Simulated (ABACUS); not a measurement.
Write the native input for ABACUS 3.10.1 that does the following.

| Property | Result |
| --- | --- |
| Task | single point |
| Functional | PBE |
| Potentials or basis | PseudoDojo NC SR 0.4.1 PBE standard |
| Cutoff | 1143 eV |
| Density cutoff | 4572 eV |
| Basis | plane waves |
| k mesh | 7 × 7 × 7 |
| Occupations | fermi-dirac, width 0.05 eV |
| Spin | no spin polarisation |
| Radial cutoff of the potentials (pseudo_rcut) | 10 bohr |
| SCF threshold on the density | 1e-08 |
| Max SCF steps | 100 |
| Eigensolver | dav |
| Mixing | broyden |
| Mixing share | 0.7 |
| Symmetry key | 1 |
| Bands | 27 |

In2Pt (Damiaoite):

```
Pt In
1.0
     0.00000    3.18200    3.18200
     3.18200    0.00000    3.18200
     3.18200    3.18200    0.00000
Pt In
1 2
Direct
  0.00000 0.00000 0.00000
  0.75000 0.75000 0.75000
  0.25000 0.25000 0.25000
```

One way to write it, as run:

INPUT

```
INPUT_PARAMETERS
suffix              In2Pt
calculation         scf
basis_type          pw
pseudo_dir          ./
symmetry            1
dft_functional      pbe
ecutwfc             84
pseudo_rcut         10
nspin               1
nbands              27
ks_solver           dav
smearing_method     fd
smearing_sigma      0.00367493
scf_thr             1e-08
scf_nmax            100
mixing_type         broyden
mixing_beta         0.7
cal_force           1
cal_stress          1
kpar                4
```

STRU

```
ATOMIC_SPECIES
Pt 195.0840 Pt.upf
In 114.8180 In.upf

LATTICE_CONSTANT
1.8897261246

LATTICE_VECTORS
0.0000000000 3.1820000000 3.1820000000
3.1820000000 0.0000000000 3.1820000000
3.1820000000 3.1820000000 0.0000000000

ATOMIC_POSITIONS
Direct

Pt
0.0
1
0.0000000000 0.0000000000 0.0000000000 1 1 1

In
0.0
2
0.7500000000 0.7500000000 0.7500000000 1 1 1
0.2500000000 0.2500000000 0.2500000000 1 1 1
```

KPT

```
K_POINTS
0
Gamma
7 7 7 0 0 0
```

Potentials or basis: PseudoDojo NC SR 0.4.1 PBE standard, plane waves.

Run with:

```bash
$ OMP_NUM_THREADS=1 mpirun -np 4 abacus > log
```

Results of the run:

```yaml
Pressure: 5.7 GPa
Band_gap_on_the_k_mesh: none (metal or under the smearing width)
```

Run time: 10 s on 4 MPI ranks on Intel(R) Xeon(R) Platinum 8488C (Sapphire Rapids), on a shared host, peak memory 0.56 GiB a rank.
